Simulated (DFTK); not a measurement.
# TiPd (P4/mmm) in DFTK: a series of runs

Aim: see how the results for TiPd move with the level of theory and the settings. Levels: SCAN, TPSS, TASK, BJ06. Tasks: band structure.

All numbers are computed with DFTK 0.8.2; they aren't measurements. Logs are shortened: lines on timing, memory, paths and dates and some standing lists are left out, and cuts for length are marked.

### 1 The structure

The structure is tetragonal, space group P4/mmm (No. 123). The conventional cell has a = 2.815 Å, b = 2.815 Å, c = 3.866 Å, α = 90.00°, β = 90.00°, γ = 90.00°. Around Pd (site symmetry 4/mmm) lie 8 Ti at 2.77 Å and 4 Pd at 2.81 Å. Ti (site symmetry 4/mmm) has 8 Pd at 2.77 Å and 4 Ti at 2.81 Å as nearest neighbours.

The cell comes from a database or a generator and needn't be the stable form of this composition.

### 2 Band structure, SCAN

run.jl

```julia
using DFTK
using PseudoPotentialData
using Unitful, UnitfulAtomic
using LinearAlgebra, Printf
include("save.jl")
disable_threading()

# lattice vectors are the columns
lattice = austrip(1u"Å") * [    2.81470904            0.0            0.0;
                      0.0     2.81470904            0.0;
                      0.0            0.0     3.86576424]
symbols   = [:Pd, :Ti]
positions = [[0.5, 0.5, 0.5],
             [0.0, 0.0, 0.0]]
pseudopotentials = Dict(:Pd => "Pd.upf", :Ti => "Ti.upf")
elements = Dict(s => ElementPsp(s, pseudopotentials; rcut=10.0) for s in unique(symbols))
atoms    = [elements[s] for s in symbols]

build_model(lattice, positions; symmetries=true) =
    model_DFT(lattice, atoms, positions;
              functionals=SCAN(),
              temperature=austrip(0.05u"eV"),
              smearing=Smearing.FermiDirac(),
              symmetries)
Ecut  = 45.0  # hartree
kgrid = [7, 7, 6]
tol   = 1e-6
to_GPa = ustrip(uconvert(u"GPa", 1u"hartree/bohr^3"))

model = build_model(lattice, positions)
basis = PlaneWaveBasis(model; Ecut, kgrid)
display(basis)
scfres = self_consistent_field(basis;
                               tol,
                               nbandsalg=AdaptiveBands(model; n_bands_converge=20))
display(scfres.energies)
@printf "Fermi level: %.6f eV\n" ustrip(auconvert(u"eV", something(scfres.εF, NaN)))
forces = compute_forces_cart(scfres)
println("Forces (eV/Å)")
for (s, f) in zip(symbols, forces)
    @printf "%-3s %12.6f %12.6f %12.6f\n" s ustrip.(auconvert.(u"eV/Å", f))...
end
stress = compute_stresses_cart(scfres)
println("Stress (GPa)")
display(round.(stress * to_GPa; digits=4))
println("Levels at the first k-point (eV): ", round.(ustrip.(auconvert.(u"eV", scfres.eigenvalues[1][1:scfres.n_bands_converge])); digits=4))
save_scf!(scfres; forces, stress)

points = Dict("G" => [0.0, 0.0, 0.0], "A" => [0.5, 0.5, 0.5], "M" => [0.5, 0.5, 0.0], "R" => [0.0, 0.5, 0.5], "X" => [0.0, 0.5, 0.0], "Z" => [0.0, 0.0, 0.5])
segments = [("G", "X", 5), ("X", "M", 5), ("M", "G", 7), ("G", "Z", 4), ("Z", "R", 5), ("R", "A", 5), ("A", "Z", 7), ("X", "R", 4), ("M", "A", 4)]
kcoords = vcat([[points[a] + t * (points[b] - points[a]) for t in range(0, 1, n)] for (a, b, n) in segments]...)
bands = compute_bands(scfres, ExplicitKpoints(kcoords); n_bands=22, tol=1e-5)
for (k, ε) in zip(bands.basis.kpoints, bands.eigenvalues)
    @printf "%d %8.4f %8.4f %8.4f " k.spin k.coordinate...
    println(join([@sprintf("%9.4f", e) for e in ustrip.(auconvert.(u"eV", ε .- scfres.εF))]))
end
results["band_energies"] = rows(bands.eigenvalues); results["band_kpoints"] = rows(kcoords)
```

Potentials or basis: SG15 1.2 (PBE).

On the command line:

```bash
$ julia --threads=1 run.jl  # save.jl only writes the numbers to a file and isn't shown; printed stress counts tension as positive; times include loading and compiling
```

The program printed:

```text
PlaneWaveBasis discretization:

    Ecut                 : 45.0 Ha
    fft_size             : (36, 36, 48), 62208 total points
    kgrid                : MonkhorstPack([7, 7, 6])
    num.   red. kpoints  : 294
    num. irred. kpoints  : 40

    Discretized Model(mgga_x_scan+mgga_c_scan, 3D):
        lattice (in Bohr)    : [5.31903   , 0         , 0         ]
                               [0         , 5.31903   , 0         ]
                               [0         , 0         , 7.30524   ]
        unit cell volume     : 206.68 Bohr³

        atoms                : PdTi
        atom potentials      : ElementPsp(:Pd, "Pd.upf")
                               ElementPsp(:Ti, "Ti.upf")

        num. electrons       : 30
        spin polarization    : none
        temperature          : 0.0018375 Ha
        smearing             : DFTK.Smearing.FermiDirac()

        terms                : Kinetic()
                               AtomicLocal()
                               AtomicNonlocal()
                               Ewald(nothing)
                               PspCorrection()
                               Hartree()
                               Xc(mgga_x_scan, mgga_c_scan)
                               Entropy()
n     Energy            log10(ΔE)   log10(Δρ)   log10(Δτ)   Diag   Δtime
---   ---------------   ---------   ---------   ---------   ----   ------
  1   -184.3291877313                   -0.75        1.05    4.8    17.3s
  2   -184.3828885274       -1.27       -0.93       -0.63    1.0    7.99s
  3   -184.4061569843       -1.63       -1.25       -0.69    3.9    12.6s
  4   -184.4087595311       -2.58       -1.49       -1.27    2.0    9.02s
  5   -184.4100285730       -2.90       -2.03       -1.18    2.0    10.1s
  6   -184.4100782766       -4.30       -2.35       -1.93    1.2    7.78s
  7   -184.4100898075       -4.94       -2.92       -2.13    2.3    9.46s
  8   -184.4100909560       -5.94       -3.27       -3.06    2.4    10.3s
  9   -184.4100912767       -6.49       -3.54       -3.32    1.9    9.73s
 10   -184.4100913640       -7.06       -4.00       -3.43    2.4    9.33s
 11   -184.4100913766       -7.90       -4.47       -3.97    2.6    10.8s
 12   -184.4100913796       -8.52       -4.99       -4.29    2.9    10.9s
 13   -184.4100913804       -9.10       -5.23       -4.76    3.9    13.3s
 14   -184.4100913807       -9.51       -5.54       -5.19    4.2    13.0s
 15   -184.4100913808       -9.99       -5.81       -5.32    4.3    13.7s
 16   -184.4100913808      -10.37       -6.29       -5.73    4.5    12.7s
Energy breakdown (in Ha):
    Kinetic             64.1811555
    AtomicLocal         -130.3795413
    AtomicNonlocal      -2.5504276
    Ewald               -141.2697967
    PspCorrection       7.0726686
    Hartree             38.0802835
    Xc                  -19.5437167
    Entropy             -0.0007167

    total               -184.410091380827
Fermi level: 11.496747 eV
Forces (eV/Å)
Pd      0.000000     0.000000    -0.000000
Ti      0.000000     0.000000     0.000000
Stress (GPa)
3×3 StaticArraysCore.SMatrix{3, 3, Float64, 9} with indices SOneTo(3)×SOneTo(3):
 1.9329   0.0     0.0
 0.0      1.9329  0.0
 0.0     -0.0     4.0164
Levels at the first k-point (eV): [-76.6387, -48.7463, -41.4776, -41.3413, -41.3413, -23.8019, -23.4527, -23.4527, 3.4569, 5.8081, 6.0016, 8.367, 8.367, 9.4399, 11.0603, 12.2924, 14.331, 14.4571, 14.4571, 14.8407]
1   0.0000   0.0000   0.0000  -88.1354 -60.2430 -52.9743 -52.8380 -52.8380 -35.2986 -34.9495 -34.9495  -8.0399  -5.6887  -5.4951  -3.1297  -3.1297  -2.0569  -0.4365   0.7957   2.8342   2.9603   2.9603   3.3440  11.5708  12.3844
1   0.0000   0.1250   0.0000  -88.1333 -60.2347 -52.9714 -52.8648 -52.8357 -35.2922 -35.0225 -34.9435  -7.6623  -5.5077  -5.2655  -3.3781  -3.0590  -2.2329  -0.3010   0.8421   1.2833   2.8865   3.0266   4.9284  10.6483  11.5280
1   0.0000   0.2500   0.0000  -88.1280 -60.2145 -52.9642 -52.9292 -52.8302 -35.2767 -35.1963 -34.9292  -6.6597  -5.1471  -4.5309  -3.9229  -2.8794  -2.6334  -0.2035   0.0907   1.1476   2.3695   2.6980   7.3190   7.7547  11.4560
1   0.0000   0.3750   0.0000  -88.1227 -60.1942 -52.9931 -52.9569 -52.8247 -35.3667 -35.2611 -34.9148  -5.5287  -4.6917  -4.4061  -3.5620  -3.0044  -2.6848  -0.6610  -0.3508   1.3956   1.8144   2.4929   5.5723   9.9611  11.6651
1   0.0000   0.5000   0.0000  -88.1206 -60.1858 -53.0194 -52.9540 -52.8224 -35.4363 -35.2546 -34.9088  -5.0912  -4.5917  -4.3726  -3.1506  -2.9983  -2.5989  -0.9201  -0.3878   1.1021   1.6054   2.4021   4.9438  12.1943  12.4270
1   0.0000   0.5000   0.0000  -88.1206 -60.1858 -53.0194 -52.9540 -52.8224 -35.4363 -35.2546 -34.9088  -5.0912  -4.5917  -4.3726  -3.1506  -2.9983  -2.5989  -0.9201  -0.3878   1.1021   1.6054   2.4021   4.9438  12.1943  12.4270
[... 38 lines left out ...]
1   0.5000   0.5000   0.3333  -88.1059 -60.1269 -53.0026 -53.0026 -52.9385 -35.3657 -35.3657 -35.2111  -5.5623  -4.7903  -4.7903  -3.8820  -0.9905  -0.9382  -0.6640  -0.6640   2.4824   4.0909   6.5523   6.5523   9.0215  10.7700
1   0.5000   0.5000   0.5000  -88.1058 -60.1267 -53.0024 -53.0024 -52.9395 -35.3672 -35.3672 -35.2161  -5.4077  -4.6037  -4.6037  -2.6186  -2.3531  -1.1885  -1.1885  -0.9374   2.3425   4.0920   8.7144   8.7268   8.7268   8.7538
```

Wall time 5.5 min (1 thread of Intel Xeon 6975P-C (Granite Rapids), shared host); peak memory 1.8 GiB.

Results:

```
Free energy            : -5018.0542 eV
Pressure               : -2.6 GPa
Band gap on the k mesh : none (metal or under the smearing width)
```

Stress tensor (GPa, compression positive):
```
-1.93  0.00  0.00
 0.00 -1.93  0.00
 0.00  0.00 -4.02
```

Levels at the corners of the path, in eV from the Fermi level:
```
point  band 12  band 13  band 14  band 15  band 16  band 17  band 18  band 19
    Γ    -3.13    -3.13    -2.06    -0.44     0.80     2.83     2.96     2.96
    X    -3.15    -3.00    -2.60    -0.92    -0.39     1.10     1.61     2.40
    M    -5.16    -0.94     0.53     2.27     2.27     2.48     2.48     2.84
    Γ    -3.13    -3.13    -2.06    -0.44     0.80     2.83     2.96     2.96
    Z    -3.00    -2.87    -2.87    -1.99    -1.11     1.26     1.89     1.89
    R    -3.43    -3.08    -0.01     0.06     0.07     0.08     2.47     2.95
    A    -2.62    -2.35    -1.19    -1.19    -0.94     2.34     4.09     8.71
    Z    -3.00    -2.87    -2.87    -1.99    -1.11     1.26     1.89     1.89
    X    -3.15    -3.00    -2.60    -0.92    -0.39     1.10     1.61     2.40
    R    -3.43    -3.08    -0.01     0.06     0.07     0.08     2.47     2.95
    M    -5.16    -0.94     0.53     2.27     2.27     2.48     2.48     2.84
    A    -2.62    -2.35    -1.19    -1.19    -0.94     2.34     4.09     8.71
```

Caveat: the potentials were made for another functional, which shifts forces and pressure.

### 3 Band structure, TPSS

Edit run.jl of step 2 so:

```diff
@@ -20,3 +20,3 @@
     model_DFT(lattice, atoms, positions;
-              functionals=SCAN(),
+              functionals=[:mgga_x_tpss, :mgga_c_tpss],
               temperature=austrip(0.05u"eV"),
```

Potentials or basis: SG15 1.2 (PBE).

On the command line:

```bash
$ julia --threads=1 run.jl  # save.jl only writes the numbers to a file and isn't shown; printed stress counts tension as positive; times include loading and compiling
```

The program printed:

```text
PlaneWaveBasis discretization:

    Ecut                 : 45.0 Ha
    fft_size             : (36, 36, 48), 62208 total points
    kgrid                : MonkhorstPack([7, 7, 6])
    num.   red. kpoints  : 294
    num. irred. kpoints  : 40

    Discretized Model(mgga_x_tpss+mgga_c_tpss, 3D):
        lattice (in Bohr)    : [5.31903   , 0         , 0         ]
                               [0         , 5.31903   , 0         ]
                               [0         , 0         , 7.30524   ]
        unit cell volume     : 206.68 Bohr³

        atoms                : PdTi
        atom potentials      : ElementPsp(:Pd, "Pd.upf")
                               ElementPsp(:Ti, "Ti.upf")

        num. electrons       : 30
        spin polarization    : none
        temperature          : 0.0018375 Ha
        smearing             : DFTK.Smearing.FermiDirac()

        terms                : Kinetic()
[... 64 lines left out ...]
 30   -184.3584325609       -3.51       -2.10       -1.23    1.1    8.66s
 31   -184.3584726606       -4.40       -2.63       -1.80    1.1    7.86s
 32   -184.3584756817       -5.52       -3.06       -2.66    2.2    10.0s
 33   -184.3584759776       -6.53       -3.56       -2.85    2.0    8.96s
 34   -184.3584760410       -7.20       -4.19       -3.30    1.9    9.68s
 35   -184.3584760428       -8.75       -4.68       -4.20    2.4    9.53s
 36   -184.3584760430       -9.65       -5.22       -4.88    2.0    9.71s
 37   -184.3584760430      -10.52       -5.77       -5.11    2.4    10.5s
 38   -184.3584760430      -12.25       -6.12       -5.64    2.1    9.92s
Energy breakdown (in Ha):
    Kinetic             64.3360305
    AtomicLocal         -130.5442151
    AtomicNonlocal      -2.6030206
    Ewald               -141.2697967
    PspCorrection       7.0726686
    Hartree             38.1533338
    Xc                  -19.5027479
    Entropy             -0.0007287

    total               -184.358476043038
Fermi level: 11.553840 eV
Forces (eV/Å)
Pd      0.000000     0.000000    -0.000000
Ti      0.000000     0.000000    -0.000000
Stress (GPa)
3×3 StaticArraysCore.SMatrix{3, 3, Float64, 9} with indices SOneTo(3)×SOneTo(3):
 0.0603  0.0     0.0
 0.0     0.0603  0.0
 0.0     0.0     0.9885
Levels at the first k-point (eV): [-74.0197, -46.2496, -39.7305, -39.5742, -39.5742, -22.3139, -21.9343, -21.9343, 4.2055, 6.1351, 6.3435, 8.5818, 8.5818, 9.623, 11.0613, 12.192, 14.3121, 14.3121, 14.6457, 14.7065]
1   0.0000   0.0000   0.0000  -85.5735 -57.8035 -51.2843 -51.1280 -51.1280 -33.8677 -33.4881 -33.4881  -7.3484  -5.4187  -5.2103  -2.9720  -2.9720  -1.9308  -0.4926   0.6381   2.7583   2.7583   3.0918   3.1527  11.1303  12.0169
1   0.0000   0.1250   0.0000  -85.5715 -57.7952 -51.2817 -51.1529 -51.1259 -33.8616 -33.5601 -33.4823  -6.9875  -5.2423  -4.9914  -3.1938  -2.9037  -2.0979  -0.3581   0.6829   1.3379   2.6861   2.8492   4.9002  10.3458  11.0892
1   0.0000   0.2500   0.0000  -85.5668 -57.7753 -51.2753 -51.2126 -51.1208 -33.8468 -33.7311 -33.4682  -6.0391  -4.8824  -4.2887  -3.6845  -2.7299  -2.4784  -0.2694   0.1681   1.0046   2.2185   2.5017   7.1948   7.5727  11.0143
1   0.0000   0.3750   0.0000  -85.5620 -57.7553 -51.2718 -51.2689 -51.1157 -33.8987 -33.8320 -33.4540  -5.0338  -4.3977  -4.1237  -3.3279  -2.8311  -2.5412  -0.5688  -0.4339   1.3445   1.6840   2.3008   5.4287   9.7255  11.2033
1   0.0000   0.5000   0.0000  -85.5600 -57.7469 -51.2963 -51.2662 -51.1136 -33.9672 -33.8258 -33.4482  -4.6992  -4.2933  -4.0472  -2.9701  -2.7406  -2.4577  -0.8223  -0.5063   1.1746   1.4826   2.2118   4.7572  11.6907  12.2450
1   0.0000   0.5000   0.0000  -85.5600 -57.7469 -51.2963 -51.2662 -51.1136 -33.9672 -33.8258 -33.4482  -4.6992  -4.2933  -4.0472  -2.9701  -2.7406  -2.4577  -0.8223  -0.5063   1.1746   1.4826   2.2118   4.7572  11.6907  12.2450
[... 38 lines left out ...]
1   0.5000   0.5000   0.3333  -85.5466 -57.6883 -51.2812 -51.2812 -51.2524 -33.8996 -33.8996 -33.7848  -5.2975  -4.4758  -4.4758  -3.6259  -0.9447  -0.9202  -0.5395  -0.5395   2.2392   3.8861   6.4396   6.4396   8.9779  10.4399
1   0.5000   0.5000   0.5000  -85.5466 -57.6881 -51.2810 -51.2810 -51.2532 -33.9010 -33.9010 -33.7898  -5.1373  -4.2840  -4.2840  -2.4611  -2.1954  -1.0582  -1.0582  -0.9194   2.0900   3.8871   8.4546   8.4546   8.5944   8.5944
```

Wall time 19 min (1 thread of Intel Xeon 6975P-C (Granite Rapids), shared host); peak memory 1.8 GiB.

Results:

| Quantity | Value |
| --- | --- |
| Free energy | -5016.6497 eV |
| Pressure | -0.4 GPa |
| Band gap on the k mesh | none (metal or under the smearing width) |

Stress tensor (GPa, compression positive):
```
-0.06  0.00  0.00
 0.00 -0.06  0.00
 0.00  0.00 -0.99
```

Levels at the corners of the path, in eV from the Fermi level:
| point | band 13 | band 14 | band 15 | band 16 | band 17 | band 18 |
| --- | --- | --- | --- | --- | --- | --- |
| Γ | -2.97 | -1.93 | -0.49 | 0.64 | 2.76 | 2.76 |
| X | -2.74 | -2.46 | -0.82 | -0.51 | 1.17 | 1.48 |
| M | -0.92 | 0.46 | 2.31 | 2.31 | 2.53 | 2.53 |
| Γ | -2.97 | -1.93 | -0.49 | 0.64 | 2.76 | 2.76 |
| Z | -2.70 | -2.67 | -1.87 | -1.11 | 1.08 | 1.73 |
| R | -2.91 | -0.04 | 0.06 | 0.20 | 0.42 | 2.30 |
| A | -2.20 | -1.06 | -1.06 | -0.92 | 2.09 | 3.89 |
| Z | -2.70 | -2.67 | -1.87 | -1.11 | 1.08 | 1.73 |
| X | -2.74 | -2.46 | -0.82 | -0.51 | 1.17 | 1.48 |
| R | -2.91 | -0.04 | 0.06 | 0.20 | 0.42 | 2.30 |
| M | -0.92 | 0.46 | 2.31 | 2.31 | 2.53 | 2.53 |
| A | -2.20 | -1.06 | -1.06 | -0.92 | 2.09 | 3.89 |

Caveat: the program warned that the kinetic-energy density falls under its von Weizsäcker bound, which can give unphysical results; the potentials were made for another functional, which shifts forces and pressure.

### 4 Band structure, TASK

Edit run.jl of step 3 so:

```diff
@@ -20,3 +20,3 @@
     model_DFT(lattice, atoms, positions;
-              functionals=[:mgga_x_tpss, :mgga_c_tpss],
+              functionals=[:mgga_x_task, :lda_c_pw],
               temperature=austrip(0.05u"eV"),
```

On the command line:

```bash
$ julia --threads=1 run.jl  # save.jl only writes the numbers to a file and isn't shown; printed stress counts tension as positive; times include loading and compiling
```

It took 5.3 min on 1 thread of Intel Xeon 6975P-C (Granite Rapids), shared host; peak memory 1.8 GiB.

It converged, with:

```
Free energy            : -5022.9621 eV
Pressure               : 3.8 GPa
Band gap on the k mesh : none (metal or under the smearing width)
```

Stress tensor (GPa, compression positive):
```
4.64 0.00 0.00
0.00 4.64 0.00
0.00 0.00 2.04
```

Levels at the corners of the path, in eV from the Fermi level:
```tsv
point	band 11	band 12	band 13	band 14	band 15	band 16	band 17	band 18	band 19	band 20
Γ	-5.82	-3.34	-3.34	-2.19	-0.51	0.80	3.01	3.01	3.27	3.35
X	-4.67	-3.34	-2.97	-2.80	-0.91	-0.39	1.08	1.62	2.45	5.04
M	-5.48	-5.48	-1.11	0.46	2.51	2.51	2.64	2.64	2.93	4.14
Γ	-5.82	-3.34	-3.34	-2.19	-0.51	0.80	3.01	3.01	3.27	3.35
Z	-4.90	-3.19	-3.07	-3.07	-2.13	-1.20	1.41	1.94	1.94	3.21
R	-3.66	-3.64	-3.28	-0.01	0.03	0.18	0.19	2.47	3.00	3.20
A	-4.86	-2.83	-2.50	-1.17	-1.17	-1.11	2.47	4.14	8.98	9.16
Z	-4.90	-3.19	-3.07	-3.07	-2.13	-1.20	1.41	1.94	1.94	3.21
X	-4.67	-3.34	-2.97	-2.80	-0.91	-0.39	1.08	1.62	2.45	5.04
R	-3.66	-3.64	-3.28	-0.01	0.03	0.18	0.19	2.47	3.00	3.20
M	-5.48	-5.48	-1.11	0.46	2.51	2.51	2.64	2.64	2.93	4.14
A	-4.86	-2.83	-2.50	-1.17	-1.17	-1.11	2.47	4.14	8.98	9.16
```

Caveat: the potentials were made for another functional, which shifts forces and pressure.

### 5 Band structure, BJ06

Edit run.jl of step 4 so:

```diff
@@ -20,3 +20,3 @@
     model_DFT(lattice, atoms, positions;
-              functionals=[:mgga_x_task, :lda_c_pw],
+              functionals=[:mgga_x_tb09, :lda_c_pw],
               temperature=austrip(0.05u"eV"),
@@ -37,12 +37,4 @@
 @printf "Fermi level: %.6f eV\n" ustrip(auconvert(u"eV", something(scfres.εF, NaN)))
-forces = compute_forces_cart(scfres)
-println("Forces (eV/Å)")
-for (s, f) in zip(symbols, forces)
-    @printf "%-3s %12.6f %12.6f %12.6f\n" s ustrip.(auconvert.(u"eV/Å", f))...
-end
-stress = compute_stresses_cart(scfres)
-println("Stress (GPa)")
-display(round.(stress * to_GPa; digits=4))
 println("Levels at the first k-point (eV): ", round.(ustrip.(auconvert.(u"eV", scfres.eigenvalues[1][1:scfres.n_bands_converge])); digits=4))
-save_scf!(scfres; forces, stress)
+save_scf!(scfres)
```

On the command line:

```bash
$ julia --threads=1 run.jl  # save.jl only writes the numbers to a file and isn't shown; printed stress counts tension as positive; times include loading and compiling
```

Wall time 8.1 min (1 thread of Intel Xeon 6975P-C (Granite Rapids), shared host); peak memory 1.8 GiB.

It converged, with:

```
Band gap on the k mesh : none (metal or under the smearing width)
```

Levels at the corners of the path, in eV from the Fermi level:
| point | band 13 | band 14 | band 15 | band 16 | band 17 | band 18 |
| --- | --- | --- | --- | --- | --- | --- |
| Γ | -2.98 | -1.97 | -0.55 | 0.57 | 2.52 | 2.52 |
| X | -2.47 | -2.34 | -0.83 | -0.49 | 1.35 | 1.36 |
| M | -0.91 | 0.42 | 2.13 | 2.13 | 2.45 | 2.96 |
| Γ | -2.98 | -1.97 | -0.55 | 0.57 | 2.52 | 2.52 |
| Z | -2.70 | -2.56 | -1.90 | -1.13 | 1.06 | 1.55 |
| R | -2.92 | -0.10 | 0.03 | 0.66 | 0.92 | 2.14 |
| A | -2.09 | -1.03 | -1.03 | -0.91 | 1.96 | 3.58 |
| Z | -2.70 | -2.56 | -1.90 | -1.13 | 1.06 | 1.55 |
| X | -2.47 | -2.34 | -0.83 | -0.49 | 1.35 | 1.36 |
| R | -2.92 | -0.10 | 0.03 | 0.66 | 0.92 | 2.14 |
| M | -0.91 | 0.42 | 2.13 | 2.13 | 2.45 | 2.96 |
| A | -2.09 | -1.03 | -1.03 | -0.91 | 1.96 | 3.58 |

Caveat: the program leaves the constant c of mgga_x_tb09 at 1, so the potential is Becke-Johnson's (BJ06) and not Tran and Blaha's, with levels but no total energy; the potentials were made for another functional, which shifts forces and pressure.

### 6 Overview

| level | gap on the mesh (eV) | pressure (GPa) |
| --- | --- | --- |
| SCAN | none | -2.6 |
| TPSS | none | -0.4 |
| TASK | none | 3.8 |
| BJ06 | none | - |

Alike in all rows: task band structure; potentials or basis SG15 1.2 (PBE); no spin polarisation; cell as given; k mesh 7 × 7 × 6; cutoff (eV) 1225; smearing fermi-dirac 0.05 eV.

Every run on the cell as given and a fine mesh finds a metal. The pressure there spans -2.6 GPa (SCAN) to 3.8 GPa (TASK); a positive pressure means that this level wants a larger cell, a negative one a smaller.

Caveats: the potentials were made for another functional, which shifts forces and pressure; the program warned that the kinetic-energy density falls under its von Weizsäcker bound, which can give unphysical results (some runs); the program leaves the constant c of mgga_x_tb09 at 1, so the potential is Becke-Johnson's (BJ06) and not Tran and Blaha's, with levels but no total energy (some runs).

Total energies depend on the potentials used, so only differences within one code and one set of settings carry meaning.
